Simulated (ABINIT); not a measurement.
Crystal: TiClO.

```
Ti Cl O
1.0
     3.38000    0.00000    0.00000
     0.00000    3.79000    0.00000
     0.00000    0.00000    8.03000
Ti Cl O
2 2 2
Direct
  0.50000 0.00000 0.87800
  0.00000 0.50000 0.12200
  0.00000 0.00000 0.68000
  0.50000 0.50000 0.32000
  0.00000 0.00000 0.06500
  0.50000 0.50000 0.93500
```

Base run:

| Item | Value |
| --- | --- |
| Program | ABINIT 10.8.3 (patched build) |
| Functional | LDA |
| Potentials or basis | JTH PAW LDA v2.0 |
| Cutoff | 680 eV |
| k mesh | 6 × 6 × 3 |
| Occupations | fermi-dirac, width 0.05 eV |
| Spin | no spin polarisation |

Its results: band gap on the k mesh none (metal or under the smearing width); pressure -5.3 GPa; largest force 1.913 eV/Å.

Q: The run is repeated on the same cell with these changes: k mesh from 6 × 6 × 3 to 3 × 3 × 2. What comes out?

A: Band gap on the k mesh none (metal or under the smearing width); pressure -5.8 GPa; largest force 2.036 eV/Å.

Caveats: some runs use coarse meshes; the cell's inner coordinates are idealised or old, which leaves forces on the atoms; semilocal functionals often make such compounds metallic where correlation or magnetic order opens a gap, which also shifts bond lengths; the atomic spheres overlap.

Run times: of two timed runs behind this (LDA single point; inputs of 6 atoms), the shorter needed 54 s of wall time and the longer 4.1 min, on one thread of Arm Neoverse V1. Launch command: `abinit run.abi > log 2>&1`. The hosts were shared with other jobs.
